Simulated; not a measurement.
The calculation used DFT PBE, scalar-relativistic, plane waves, PAW. Settings: cutoff 420 eV, Γ-centred meshes spaced at most about 0.3 Å⁻¹, and about 0.25 Å⁻¹ or finer for metals (2π included), Gaussian smearing. No spin polarisation.

All energies are static (0 K, no zero-point motion).

Question: Order these relaxed structures of SnO₂ by energy, lowest first, with the energy over the lowest of them.
A.

```
Sn O
1.0
     4.82742    0.00000    0.00000
     0.00000    4.82742    0.00000
     0.00000    0.00000    3.23826
Sn O
2 4
Direct
  0.00000 0.00000 0.00000
  0.50000 0.50000 0.50000
  0.80658 0.80658 0.50000
  0.30658 0.69342 0.00000
  0.69342 0.30658 0.00000
  0.19342 0.19342 0.50000
```

B.

```
Sn O
1.0
     6.29976    0.00000    0.00000
    -3.14988    5.45575    0.00000
     0.00000    0.00000   10.28694
Sn O
4 8
Direct
  0.33333 0.66667 0.93753
  0.66667 0.33333 0.43752
  0.66667 0.33333 0.06248
  0.33333 0.66667 0.56247
  0.00000 0.50000 0.00000
  0.50000 0.50000 0.00000
  0.50000 0.00000 0.00000
  0.33333 0.66667 0.75000
  0.66667 0.33333 0.25000
  0.50000 0.00000 0.50000
  0.50000 0.50000 0.50000
  0.00000 0.50000 0.50000
```

C.

```
Sn O
1.0
     0.00000    2.57165    2.57165
     2.57165    0.00000    2.57165
     2.57165    2.57165    0.00000
Sn O
1 2
Cartesian
  0.0000 0.0000 0.0000
  1.2858 1.2858 1.2858
  3.8575 3.8575 3.8575
```

D.

```
Sn O
1.0
     3.95191    0.00000    0.00000
     0.00000    3.95191    0.00000
     0.00000    0.00000    7.83339
Sn O
2 4
Direct
  0.00000 0.00000 0.00000
  0.00000 0.00000 0.50000
  0.50000 0.00000 0.00000
  0.00000 0.50000 0.50000
  0.00000 0.00000 0.25000
  0.00000 0.00000 0.75000
```

E.

```
Sn O
1.0
     3.22807    0.00000    0.00000
    -1.61403    2.79559    0.00000
     0.00000    0.00000    5.48304
Sn O
1 2
Direct
  0.00000 0.00000 0.00000
  0.33333 0.66667 0.18449
  0.66667 0.33333 0.81551
```

Answer: A (0 meV/atom), E (153 meV/atom), C (252 meV/atom), B (429 meV/atom), D (901 meV/atom). Forms: A rutile type, P4_2/mnm; E cadmium iodide type, P-3m1; C fluorite type, Fm-3m; B P6_3/mmc; D P4_2/mmc. Counting O atoms around Sn (those within 1.25 times the shortest such distance or 1.15 times the sum of covalent radii, 1.27 where that leaves under three): A has Sn 6; E has Sn 6; C has Sn 8; B has Sn 4; D has Sn 4. Origin: A, reached from a cell as deposited in COD, among other starts; B, D and E, invented; C, reached from a Materials Project cell, among other starts. Shaken at random and relaxed again, A came back. Shaken at random and relaxed again, E came back.

Weakly bound directions are ill-defined at this level, which has no dispersion term (P-3m1), and this can change margins and order among such cells. Cells without such a test can be saddle points. Some types were kept out of the candidates beforehand, so the set may lack a known form.
